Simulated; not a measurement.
# Strain response of LiPb

Computed with DFT PBE, scalar-relativistic, plane waves, PAW. Run with 420 eV cutoff, 9×9×6 k-mesh, Gaussian smearing of 0.10 eV, no spin polarisation.

The relaxed crystal:

```
Li Pb
1.0
     5.05531    0.00000    0.00000
    -2.52766    4.37803    0.00000
     0.00000    0.00000    6.19361
Li Pb
3 3
Direct
  0.33333 0.66667 0.16667
  0.00000 0.00000 0.50000
  0.66667 0.33333 0.83333
  0.00000 0.00000 0.00000
  0.66667 0.33333 0.33333
  0.33333 0.66667 0.66667
```

Deformation: shear that moves c along a by the strain times its height over the a-b plane, the cell held and the atoms relaxed, all within the symmetry that the strain leaves. Energies are extrapolated to zero smearing. On this cell's mesh the reference holds a stress of up to 0.25 GPa.

Spin–orbit coupling is left out, which can shift energies with elements as heavy as these.

Q: Give the structure at +1.0 %.

A:
```
Li Pb
1.0
     5.05531    0.00000    0.00000
    -2.52766    4.37803    0.00000
     0.06194    0.00000    6.19361
Li Pb
3 3
Direct
  0.33333 0.66667 0.16667
  0.00000 0.00000 0.50000
  0.66667 0.33333 0.83333
  0.00000 0.00000 0.00000
  0.66667 0.33333 0.33333
  0.33333 0.66667 0.66667
```
Space group P-1 (2), 0.1 meV/atom over the relaxed crystal.

Cost: 6 of the runs behind this (PBE single point; inputs of 6 atoms) needed 13 to 62 s of wall time each (median 62 s), on one thread (processor not recorded). The program was a development build.
